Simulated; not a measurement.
**Energy ranking of ZrGe2 structures**

Method: DFT PBE, scalar-relativistic, plane waves, PAW. Settings: cutoff 420 eV, Γ-centred meshes no coarser than 0.19 Å⁻¹ for metals and 0.3 Å⁻¹ for insulators (2π included), Gaussian smearing.

All energies are static (0 K, no zero-point motion). Larger cells and other orderings weren't all tried, so the list isn't exhaustive. The k mesh leaves about 4 meV/atom of noise in metals. No run is spin-polarised.

| # | started from | space group | atoms | V (Å³/atom) | ΔE (meV/atom) | gap on mesh (eV) |
| --- | --- | --- | --- | --- | --- | --- |
| 1 | database cell | Cmcm (No. 63) | 6 | 18.5 | 0 | 0.00 |
| 2 | rutile type, changed | P4_2/mnm (No. 136) | 6 | 25.7 | 776 | 0.00 |
| 3 | cuprite type | Pn-3m (No. 224) | 6 | 36.6 | 1506 | 0.00 |
| 4 | beta-cristobalite type | Fd-3m (No. 227) | 6 | 76.3 | 1866 | 0.00 |

The lowest structure: Space group Cmcm (No. 63), orthorhombic, a = 3.846 Å, b = 15.146 Å, c = 3.808 Å. Around Zr lie 8 Ge at 2.79–2.92 Å and 2 Ge at 3.14 Å; Ge on Wyckoff site c (2 atoms of the primitive cell) is coordinated by 4 Ge at 2.71 Å and 4 Zr at 2.91–2.92 Å; Ge on Wyckoff site c (2 atoms of the primitive cell) has 2 Ge at 2.62 Å and 4 Zr at 2.79 Å. Its energy against the elements is -0.61 eV/atom. The zero of energy is the lowest elemental structures computed at the same level; no fitted shifts are applied.

```xyz
6
Lattice="1.9231 -7.5730 0.0000 1.9231 7.5730 0.0000 0.0000 0.0000 3.8078" Properties=species:S:1:pos:R:3 pbc="T T T"
Zr    1.9231   -5.9863    2.8559
Zr    1.9231    5.9863    0.9520
Ge    1.9231    3.7832    2.8559
Ge    1.9231   -3.7832    0.9520
Ge    1.9231   -0.9016    2.8559
Ge    1.9231    0.9016    0.9520
```

The second: Space group P4_2/mnm (No. 136), tetragonal, a = 7.353 Å, c = 2.854 Å. Zr has 6 Ge at 2.75–2.83 Å and 2 Zr at 2.85 Å; Ge has 3 Zr at 2.75–2.83 Å and 2 Ge at 2.85 Å.

Timing: 9 of the runs behind this (inputs of 2 to 6 atoms) took 1.4 s to 6.7 min of wall time each (median 69 s), on one thread of various AMD EPYC, Arm Neoverse and Intel Xeon processors (where recorded). Launch command of the longest: `dft run input.yaml --threads 1 --pin off --max-ram 2560MiB --backend cpu --events-out ev --progress --plain --runs-dir out`. Some hosts were shared with other jobs. The program was a development build.
